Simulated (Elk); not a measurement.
RbBr:

```xyz
2
Lattice="0.0000 3.4270 3.4270 3.4270 0.0000 3.4270 3.4270 3.4270 0.0000" Properties=species:S:1:pos:R:3 pbc="T T T"
Rb    0.0000    0.0000    0.0000
Br    3.4270    3.4270    3.4270
```

Base run:

- Program: Elk 11.2.3 (patched build)
- Functional: TB-mBJ
- Potentials or basis: APW+lo
- rgkmax: 8
- k mesh: 7 × 7 × 7
- Occupations: fermi-dirac, width 0.05 eV
- Spin: no spin polarisation

Its results: band gap on the k mesh 6.83 eV, direct.

**Question.** The run is repeated on the same cell with these changes: functional from TB-mBJ to LDA. What comes out?

**Answer.** Band gap on the k mesh 3.95 eV, direct.

Caveats: this is a model potential without an energy functional, so only levels have meaning (some runs).

Wall time of the runs with 2 atoms in the input: LDA band structure, 8.9 s; TB-mBJ band structure, 48 s. They ran on 4 threads of Arm Neoverse V1. This isn't a like-for-like benchmark. The hosts were shared with other jobs, which can slow a run.
